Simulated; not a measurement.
# BaAs2Ru2 (I4/mmm): further runs

The runs below take BaAs2Ru2 through relaxation of cell and atoms, with LDA, PBEsol, RPBE.

All numbers are computed with an electronic-structure code; they aren't measurements. Logs are shortened: lines on timing, memory, paths and dates and some standing lists are left out, and cuts for length are marked.

### Step 1. Starting point

It takes space group I4/mmm (No. 139, tetragonal). The conventional cell has a = 4.171 Å, b = 4.171 Å, c = 12.425 Å, α = 90.00°, β = 90.00°, γ = 90.00°. Around Ba (site symmetry 4/mmm) lie 8 As at 3.50 Å and 8 Ru at 3.74 Å. Ru (site symmetry -4m2) is surrounded by 4 As at 2.42 Å. As (site symmetry 4mm) is surrounded by 4 Ru at 2.42 Å.

The cell is a database's computed one.

### Step 2. Relaxation of cell and atoms, LDA

input.yaml reads:

```yaml
crystal:
  lattice:
    - [-2.0856048413, 2.0856048413, 6.2124597899]
    - [2.0856048413, -2.0856048413, 6.2124597899]
    - [2.0856048413, 2.0856048413, -6.2124597899]
  atoms:
    - { symbol: Ba, position: [0.0, 0.0, 0.0] }
    - { symbol: Ru, position: [0.25, 0.75, 0.5] }
    - { symbol: Ru, position: [0.75, 0.25, 0.5] }
    - { symbol: As, position: [0.34863274, 0.34863274, 0.0] }
    - { symbol: As, position: [0.65136726, 0.65136726, 0.0] }
hamiltonian:
  xc: lda
  pseudopotentials: { kind: paw }
kpoints:
  mp_grid: { grid: [9, 9, 9] }
scf:
  occupations: { method: fermi_dirac, width: 0.05 }
output:
  forces: true
  stress: true
relax:
  f_tol: 0.01
  max_steps: 40
  cell: { stress_tol: 0.05 }
```

Potentials or basis: built-in PAW.

Launch:

```bash
> dft run input.yaml --threads 2 --pin off --max-ram 5632MiB --backend cpu --events-out ev --progress --plain --runs-dir out
```

The log of the run:

```text
Warning: RAYON_NUM_THREADS=2 ignored (pool sized by the plan → 2); use --threads N
basis.fft_grid_basis auto: the FFT boxes are laid along the combinations [[1, 0, 1], [0, 1, 1], [0, 0, 1]] of the cell's own vectors, 4.171, 4.171 and 6.877 Å long. The dense box has 30×30×48 points. Along the cell's own vectors, as sized, it would have 48×48×48, 2.56 times as many. Of the 16 symmetry operations that the crystal satisfies within crystal.symmetry.tolerance (time reversal apart; of a slab, those that keep its plane) the dense box along the cell's own vectors carries 16, and the one as laid loses 12 of those. basis.fft_grid_basis: typed keeps the cell's own vectors: state it where this run's energies or levels are differenced outside the engine with another run's, or held beside a run that keeps those vectors.
Engine: dft, x86_64-unknown-linux-gnu
Pseudopotentials: kind: paw
Pseudopotential: Ba, paw, valence charge 10, recommended cutoff 420 eV (normal), Ba.paw
Pseudopotential: Ru, paw, valence charge 16, recommended cutoff 420 eV (normal), Ru.paw
Pseudopotential: As, paw, valence charge 15, recommended cutoff 420 eV (normal), As.paw
Functional definition: SPW92
  exchange = slater_x
  correlation = pw_c
Crystal: 5 atoms, lattice volume = 108.091 Å³
Basis set: ecut = 420 eV, 2097 PW (Γ), FFT grids on a1+a3, a2+a3, a3
Bands: 44, of which v1, the nominal top of the filled ones, is band 36 counted from 1 (35 counted from 0)
Symmetry: 16 space group operations
Space group: I4/mmm (ITA 139), of the structure as read, at distance tolerance 4.8e-5 Å
k-points: 75 of 729
Non-local potential: Ba, projectors of the file, l = 0: 3, l = 1: 2, l = 2: 2, l = 3: 2
Non-local potential: Ru, projectors of the file, l = 0: 3, l = 1: 2, l = 2: 2, l = 3: 1
Non-local potential: As, projectors of the file, l = 0: 2, l = 1: 2, l = 2: 3, l = 3: 1
PAW form: soft (Blöchl's): semilocal exchange-correlation on the pseudo side does not see the compensation charge
PAW frozen core: Ba, regenerated for the run's functional, and the local potential with it (the file was generated under x = pbe(κ = 0.804, μ = 0.2195149727645171), c = pbe(β = 0.06672455060314922))
PAW frozen core: Ru, regenerated for the run's functional, and the local potential with it (the file was generated under x = pbe(κ = 0.804, μ = 0.2195149727645171), c = pbe(β = 0.06672455060314922))
PAW frozen core: As, regenerated for the run's functional, and the local potential with it (the file was generated under x = pbe(κ = 0.804, μ = 0.2195149727645171), c = pbe(β = 0.06672455060314922))
PAW one-centre angular grid: Ba, 194 points (default); XC on 64 Gauss nodes
PAW one-centre angular grid: Ru, 590 points (default); XC on 64 Gauss nodes
PAW one-centre angular grid: As, 590 points (default); XC on 64 Gauss nodes
Initial density: superposition of atomic densities (neutral atoms: chi_scale 0, normalization atom), corrected by the library's trained network
Initial wavefunctions: pseudopotential atomic-orbital guess
Functional: x = slater, c = lda
SCF iter   1: F=—  HF=-26846.965849 eV  |F-HF|=—  |Δ(HF+E_count)|=         —  Δρ=5.85e-3  dr2=4.11e-2  ethr=1.77e-3  ⟨swp⟩=8.0  Hψ=13771  notcnv=0  defer=12
preconditioner: auto → Kerker (q_TF=auto, 2.550 Å⁻¹)  [metal: Δε(μ)=0.013 eV  Ē_g=8.352 eV  σ=0.050 eV  W_gap=0.06  n_scr=32 (ndim 8)  ℏωp=20.8 eV  f_vac=0.000  D(μ)=1.76/eV (n_scr^D=10)]
SCF iter   2: F=—  HF=-26846.959815 eV  |F-HF|=—  |Δ(HF+E_count)|=   6.03e-3  Δρ=3.47e-3  dr2=1.58e-2  ethr=5.71e-5  ⟨swp⟩=1.7  Hψ=4322  notcnv=0  defer=46
SCF iter   3: F=—  HF=-26846.955752 eV  |F-HF|=—  |Δ(HF+E_count)|=   4.06e-3  Δρ=1.27e-3  dr2=5.52e-3  ethr=2.19e-5  ⟨swp⟩=2.0  Hψ=5601  notcnv=0  defer=46
SCF iter   4: F=—  HF=-26846.955305 eV  |F-HF|=—  |Δ(HF+E_count)|=   4.47e-4  Δρ=7.97e-4  dr2=2.88e-3  ethr=7.67e-6  ⟨swp⟩=1.1  Hψ=3194  notcnv=0  defer=46
SCF iter   5: F=—  HF=-26846.954779 eV  |F-HF|=—  |Δ(HF+E_count)|=   5.26e-4  Δρ=1.76e-4  dr2=7.50e-5  ethr=4.00e-6  ⟨swp⟩=2.0  Hψ=3932  notcnv=0  defer=46
SCF iter   6: F=—  HF=-26846.954761 eV  |F-HF|=—  |Δ(HF+E_count)|=   1.77e-5  Δρ=1.20e-4  dr2=4.65e-5  ethr=1.04e-7  ⟨swp⟩=2.0  Hψ=5688  notcnv=0  defer=52
SCF iter   7: F=—  HF=-26846.954749 eV  |F-HF|=—  |Δ(HF+E_count)|=   1.20e-5  Δρ=3.04e-5  dr2=8.94e-7  ethr=6.46e-8  ⟨swp⟩=2.0  Hψ=5327  notcnv=0  defer=53
SCF iter   8: F=-26846.954749 eV  HF=-26846.954749 eV  |F-HF|=3.47e-8  |Δ(HF+E_count)|=   1.97e-7  Δρ=5.91e-6  dr2=5.99e-8  ethr=1.39e-10  ⟨swp⟩=4.2  Hψ=14683  notcnv=0
SCF 1 converged in 8 iterations: F = -26846.954749 eV  dr2 = 5.99e-8
relax step   1: F+E_penalty+E_count = -26846.95474913 eV  Δ(F+E_penalty+E_count) = +0.000e0 eV  max|allowed force component| = 1.685e-1 eV/Å  Δτ_max = 0.0000 Å  P = -5.678 GPa  Ω = 108.091 Å³  (8 SCF iters, dr2 threshold 1.00e-7 eV, accepted)
Crystal: 5 atoms, lattice volume = 97.909 Å³
Basis set: ecut = 420 eV, 1903 PW (Γ), FFT grids on a1+a3, a2+a3, a3
Initial density: handed on by an earlier stage of this run
Initial wavefunctions: those handed on with the density
iter 1 solved again at ethr=7.68e-4 eV; its pass at ethr=3.10e-3 eV (dr2=5.53e-1 eV) is discarded
SCF iter   1: F=—  HF=-26847.116211 eV  |F-HF|=—  |Δ(HF+E_count)|=         —  Δρ=1.54e-2  dr2=5.56e-1  ethr=7.68e-4  ⟨swp⟩=1.4  Hψ=17592  notcnv=0
preconditioner: auto → Kerker (q_TF=auto, 2.592 Å⁻¹)  [metal: Δε(μ)=0.022 eV  Ē_g=8.627 eV  σ=0.050 eV  W_gap=0.11  n_scr=32 (ndim 8)  ℏωp=21.9 eV  f_vac=0.000  D(μ)=2.36/eV (n_scr^D=10)]
[... 25 lines left out ...]
SCF iter   1: F=—  HF=-26847.077832 eV  |F-HF|=—  |Δ(HF+E_count)|=         —  Δρ=6.25e-4  dr2=6.55e-4  ethr=9.04e-7  ⟨swp⟩=3.0  Hψ=16791  notcnv=0
preconditioner: auto → Kerker (q_TF=auto, 2.578 Å⁻¹)  [metal: Δε(μ)=0.012 eV  Ē_g=8.571 eV  σ=0.050 eV  W_gap=0.06  n_scr=32 (ndim 8)  ℏωp=21.5 eV  f_vac=0.000  D(μ)=1.65/eV (n_scr^D=10)]
SCF iter   2: F=—  HF=-26847.077727 eV  |F-HF|=—  |Δ(HF+E_count)|=   1.05e-4  Δρ=3.35e-4  dr2=2.24e-4  ethr=9.04e-7  ⟨swp⟩=1.3  Hψ=3328  notcnv=0
SCF iter   3: F=—  HF=-26847.077667 eV  |F-HF|=—  |Δ(HF+E_count)|=   5.95e-5  Δρ=7.53e-5  dr2=1.26e-5  ethr=3.11e-7  ⟨swp⟩=2.0  Hψ=5241  notcnv=0
SCF iter   4: F=—  HF=-26847.077663 eV  |F-HF|=—  |Δ(HF+E_count)|=   4.31e-6  Δρ=2.28e-5  dr2=8.48e-7  ethr=1.75e-8  ⟨swp⟩=2.0  Hψ=5065  notcnv=0
iter 5 did not close the SCF: its close was put off for the readings that it lacked (scf_convergence_deferred on its scf_iter line)
SCF iter   5: F=-26847.077663 eV  HF=-26847.077663 eV  |F-HF|=7.60e-8  |Δ(HF+E_count)|=   1.68e-7  Δρ=8.29e-6  dr2=9.88e-8  ethr=1.18e-9  ⟨swp⟩=2.0  Hψ=5719  notcnv=0
SCF iter   6: F=-26847.077663 eV  HF=-26847.077663 eV  |F-HF|=7.28e-9  |Δ(HF+E_count)|=   1.48e-8  Δρ=1.73e-6  dr2=4.89e-9  ethr=1.37e-10  ⟨swp⟩=3.7  Hψ=12326  notcnv=0
SCF 4 converged in 6 iterations: F = -26847.077663 eV  dr2 = 4.89e-9
relax step   4: F+E_penalty+E_count = -26847.07766267 eV  Δ(F+E_penalty+E_count) = -1.745e-3 eV  max|allowed force component| = 2.390e-2 eV/Å  Δτ_max = 0.0014 Å  P = -0.119 GPa  Ω = 101.148 Å³  energy of the carried Pulay correction = +8.874e-4 eV  (6 SCF iters, dr2 threshold 5.00e-7 eV, accepted)
Crystal: 5 atoms, lattice volume = 100.936 Å³
Basis set: ecut = 420 eV, 1951 PW (Γ), FFT grids on a1+a3, a2+a3, a3
iter 1 solved again at ethr=3.46e-7 eV; its pass at ethr=3.10e-3 eV (dr2=2.49e-4 eV) is discarded
SCF iter   1: F=—  HF=-26847.078208 eV  |F-HF|=—  |Δ(HF+E_count)|=         —  Δρ=4.66e-4  dr2=2.63e-4  ethr=3.46e-7  ⟨swp⟩=3.1  Hψ=18167  notcnv=0
preconditioner: auto → Kerker (q_TF=auto, 2.579 Å⁻¹)  [metal: Δε(μ)=0.034 eV  Ē_g=8.582 eV  σ=0.050 eV  W_gap=0.17  n_scr=32 (ndim 8)  ℏωp=21.6 eV  f_vac=0.000  D(μ)=1.61/eV (n_scr^D=10)]
SCF iter   2: F=—  HF=-26847.078156 eV  |F-HF|=—  |Δ(HF+E_count)|=   5.28e-5  Δρ=2.63e-4  dr2=1.11e-4  ethr=3.46e-7  ⟨swp⟩=1.1  Hψ=3307  notcnv=0
SCF iter   3: F=—  HF=-26847.078119 eV  |F-HF|=—  |Δ(HF+E_count)|=   3.62e-5  Δρ=6.21e-5  dr2=5.68e-6  ethr=1.54e-7  ⟨swp⟩=2.0  Hψ=4716  notcnv=0
SCF iter   4: F=—  HF=-26847.078118 eV  |F-HF|=—  |Δ(HF+E_count)|=   1.05e-6  Δρ=2.14e-5  dr2=6.93e-7  ethr=7.89e-9  ⟨swp⟩=2.0  Hψ=5811  notcnv=0
iter 5 did not close the SCF: its close was put off for the readings that it lacked (scf_convergence_deferred on its scf_iter line)
SCF iter   5: F=-26847.078118 eV  HF=-26847.078118 eV  |F-HF|=8.37e-8  |Δ(HF+E_count)|=   4.98e-7  Δρ=1.14e-5  dr2=1.71e-7  ethr=9.63e-10  ⟨swp⟩=2.0  Hψ=5445  notcnv=0
SCF iter   6: F=-26847.078118 eV  HF=-26847.078118 eV  |F-HF|=3.60e-8  |Δ(HF+E_count)|=   2.62e-8  Δρ=5.30e-6  dr2=4.40e-8  ethr=2.38e-10  ⟨swp⟩=4.0  Hψ=13687  notcnv=0
SCF 5 converged in 6 iterations: F = -26847.078118 eV  dr2 = 4.40e-8
relax step   5: F+E_penalty+E_count = -26847.07811788 eV  Δ(F+E_penalty+E_count) = -4.552e-4 eV  max|allowed force component| = 4.500e-6 eV/Å  Δτ_max = 0.0000 Å  P = +0.015 GPa  Ω = 100.936 Å³  energy of the carried Pulay correction = +9.154e-4 eV  (6 SCF iters, dr2 threshold 2.54e-7 eV, accepted)
Initial wavefunctions: pseudopotential atomic-orbital guess (no wavefunctions were taken with the density)
iter 1 solved again at ethr=3.39e-6 eV; its pass at ethr=3.10e-3 eV (dr2=2.44e-3 eV) is discarded
SCF iter   1: F=—  HF=-26847.077309 eV  |F-HF|=—  |Δ(HF+E_count)|=         —  Δρ=4.32e-5  dr2=3.94e-7  ethr=3.39e-6  ⟨swp⟩=2.2  Hψ=20442  notcnv=0
eigensolver tolerance schedule: the retry pair's looser diagonalisation over-reported the residual by 6205.92 of it (diagonalisation noise at an unbounded share of the residual, at the tolerance the schedule requests for it); recorded, not acted on — ethr = c·dr2/N_el stays at c = 1.0e-1
preconditioner: auto → Kerker (q_TF=auto, 2.579 Å⁻¹)  [metal: Δε(μ)=0.032 eV  Ē_g=8.583 eV  σ=0.050 eV  W_gap=0.16  n_scr=32 (ndim 8)  ℏωp=21.6 eV  f_vac=0.000  D(μ)=1.61/eV (n_scr^D=10)]
SCF iter   2: F=—  HF=-26847.077311 eV  |F-HF|=—  |Δ(HF+E_count)|=   2.33e-6  Δρ=2.78e-5  dr2=2.73e-7  ethr=5.47e-10  ⟨swp⟩=3.3  Hψ=8270  notcnv=0
SCF iter   3: F=—  HF=-26847.077311 eV  |F-HF|=—  |Δ(HF+E_count)|=   1.70e-8  Δρ=1.18e-5  dr2=5.88e-8  ethr=3.80e-10  ⟨swp⟩=1.1  Hψ=3306  notcnv=0
SCF iter   4: F=—  HF=-26847.077311 eV  |F-HF|=—  |Δ(HF+E_count)|=   2.91e-8  Δρ=1.58e-6  dr2=1.58e-9  ethr=8.16e-11  ⟨swp⟩=2.1  Hψ=5063  notcnv=0
SCF iter   5: F=—  HF=-26847.077311 eV  |F-HF|=—  |Δ(HF+E_count)|=  2.62e-10  Δρ=2.60e-7  dr2=6.82e-11  ethr=2.20e-12  ⟨swp⟩=2.0  Hψ=5790  notcnv=0
SCF iter   6: F=-26847.077311 eV  HF=-26847.077311 eV  |F-HF|=0.00e0  |Δ(HF+E_count)|=  1.46e-11  Δρ=6.28e-8  dr2=4.65e-12  ethr=1.00e-12  ⟨swp⟩=5.0  Hψ=11899  notcnv=0
SCF 6 converged in 6 iterations: F = -26847.077311 eV  dr2 = 4.65e-12
relax step   6: F+E_penalty+E_count = -26847.07731122 eV  Δ(F+E_penalty+E_count) = +8.067e-4 eV  max|allowed force component| = 2.317e-4 eV/Å  Δτ_max = 0.0000 Å  P = +0.014 GPa  Ω = 100.936 Å³  stress off target by 1.69e-2 GPa  SCF on the basis re-selected at this cell (its energy is not comparable with the rows above)  (6 SCF iters)
basis re-selected at this cell: Δ(F+E_penalty+E_count) = +8.067e-4 eV, ΔP = -0.001 GPa vs the last step (what re-selecting the basis moved, of the pressure what is left beyond the Pulay correction that the steps carried, after the strain that the cell walked since its last selection, with what the two solves' SCF thresholds leave and, on support functions, any second-order correction that the steps lacked; it is no measure of the basis error at this ecutwfc). The dense FFT grid was sized anew with the basis: this SCF ran on 30×30×45 points, the steps before it on 30×30×48, so part of this shift can come from that change (see relax.cell in the input reference). This SCF's stress stands 1.69e-2 GPa from its target on what of the cell is left free (relax.cell.stress_tol is 5.00e-2 GPa) and its largest allowed force component is 2.32e-4 eV/Å (relax.f_tol is 1.00e-2 eV/Å): within both
SCF converged after 6 iterations
Free energy (F): -26847.077311 eV
Harris-Foulkes:  -26847.077311 eV  (|F-HF|=0.00e0)
Internal energy: -26847.064101 eV  (E = F + TS)
E sigma→0 (E₀):  -26847.070706 eV
Entropy (-TS):   -0.013211 eV (-2.642 meV/atom)
Fermi energy:    14.542431 eV
--- Per-component energies (eV) ---
  E_band       = -715.130890
  E_kinetic    = 1418.632355
  E_local      = -8800.478948  (includes V_loc(G=0)·N_el)
  E_nonlocal   = -566.153199
  E_hartree    = 4026.856192
  E_xc         = -708.113806
  E_vxc        = -778.488483  (∫ρ·V_xc dr)
  E_paw        = -15253.128724  (= ΣΔE_a)
  E_vpaw       = -42.354694  (= ΣTr[D̂ρ^β])
  E_aug_tail   = -0.000438  (compensation charges beyond the density's cutoff)
  E_ewald      = -6970.253879
  E_core_change = 5.576346  (= ΣΔE_core)
  E_smearing   = -0.013211  (= −TS)
  E_closure    = -0.000000  (closes the sum)
  Σ components = -26847.077311   (vs F -26847.077311, Δ=0.00e0)
--- Forces (eV/Å), atoms counted from 1 ---
  atom   1  Ba     0.00000000    -0.00000000    -0.00000000
  atom   2  Ru    -0.00000000    -0.00000000    -0.00000000
  atom   3  Ru    -0.00000000     0.00000000     0.00000000
  atom   4  As     0.00000000    -0.00000000     0.00023173
  atom   5  As    -0.00000000     0.00000000    -0.00023173
  max |Σ_I F_I| component: 1.76e-18 eV/Å
--- Stress (GPa, compression-positive) ---
        0.016942       0.000000       0.000000
        0.000000       0.016942       0.000000
        0.000000      -0.000000       0.009130
  P = ⅓ Tr σ = 0.0143 GPa (0.143 kbar)
--- Relaxed structure (5 steps of the walk, 5 accepted, 1 SCFs on fresh bases) ---
  F+E_penalty+E_count = -26847.07731122 eV   max|allowed force component| = 2.317e-4 eV/Å   (the final SCF, on the basis selected at the relaxed cell)
  cell:  # Å, volume = 100.9362 Å³
    - [-2.056767084720737, 2.056767084720737, 5.965089154625431]
    - [2.056767084720737, -2.056767084720737, 5.965089154625431]
    - [2.056767084720737, 2.056767084720737, -5.965089154625431]
  atoms:
    - { symbol: Ba, position: [1.3961647516793898e-20, 1.396164751679605e-20, 2.0119438655110538e-33] }
    - { symbol: Ru, position: [0.2500000000000001, 0.75, 0.49999999999999994] }
    - { symbol: Ru, position: [0.75, 0.2500000000000001, 0.49999999999999994] }
    - { symbol: As, position: [0.3524963558870981, 0.3524963558870981, -7.564589234109823e-34] }
    - { symbol: As, position: [0.647503644112902, 0.647503644112902, -1.0458553336808385e-33] }
```

Wall time 17 s (2 threads of AMD EPYC 9R45 (Zen 5), shared host); peak memory 0.65 GiB.

Results:

- Free energy: -26847.0773 eV
- Relaxed volume: 20.19 Å³/atom
- Relaxed cell: a = 6.636 Å, b = 6.636 Å, c = 6.636 Å, α = 143.89°, β = 143.89°, γ = 51.99°
- Space group after relaxing (to 0.05 Å): I4/mmm (No. 139)
- Energy gained by relaxing: 24.5 meV/atom
- Ionic steps: 6
- Pressure after relaxing: 0.0 GPa

Step by step:
```csv
step,energy change (eV),largest force (eV/Å),volume (Å³)
1,0.0000,0.1685,108.09
2,-0.0822,0.2197,97.91
3,-0.1212,0.0540,101.57
4,-0.1229,0.0239,101.15
5,-0.1234,0.0000,100.94
6,-0.1226,0.0002,100.94
```

Final structure:
```yaml
crystal:
  lattice:
    - [-2.05677, 2.05677, 5.96509]
    - [2.05677, -2.05677, 5.96509]
    - [2.05677, 2.05677, -5.96509]
  atoms:
    - { symbol: Ba, position: [0.00000, 0.00000, 0.00000] }
    - { symbol: Ru, position: [0.25000, 0.75000, 0.50000] }
    - { symbol: Ru, position: [0.75000, 0.25000, 0.50000] }
    - { symbol: As, position: [0.35250, 0.35250, 0.00000] }
    - { symbol: As, position: [0.64750, 0.64750, 0.00000] }
```

Caveat: the plane-wave basis is chosen anew once the cell has moved, so the energies of steps on either side of that aren't comparable; the PAW data sets come from PBE, with cores solved anew for the run's functional, which leaves a small shift of forces and pressure. Spin-orbit coupling is left out, which matters for the levels of Ba.

[end of part 1 of 2]
